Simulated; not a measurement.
Here is a calculation.

input.yaml

```yaml
crystal:
  lattice:
    - [2.842, 0.0, 0.0]
    - [0.0, 2.842, 0.0]
    - [0.0, 0.0, 3.809]
  atoms:
    - { symbol: Rh, position: [0.5, 0.5, 0.5] }
    - { symbol: Nb, position: [0.0, 0.0, 0.0] }
hamiltonian:
  xc: pbesol
  pseudopotentials: { kind: paw }
kpoints:
  mp_grid: { grid: [8, 8, 6] }
scf:
  occupations: { method: fermi_dirac, width: 0.05 }
output:
  forces: true
  stress: true
elastic:
  mode: clamped_ion
  stencil: two_point
```

Potentials or basis: built-in PAW.

The run is started by

```console
$ dft run input.yaml --threads 2 --pin off --max-ram 5632MiB --backend cpu --events-out ev --progress --plain --runs-dir out
```

(1) Estimate the Voigt bulk modulus.

(2) What does it give for the pressure?

(3) Predict the band gap on the k mesh.

## Answers

(1) 239 GPa.

(2) -0.9 GPa.

(3) none (metal or under the smearing width).

Caveat: elastic constants of metals need much finer meshes, so these are rough; the PAW data sets come from PBE, with cores solved anew for the run's functional, which leaves a small shift of forces and pressure.

The PBEsol elastic-constant run behind this (2 atoms in its input) took 11 s of wall time on 2 threads of Intel Xeon Platinum 8375C (Ice Lake), with a peak memory of 0.44 GiB. The host was shared with other jobs. The program was a development build.
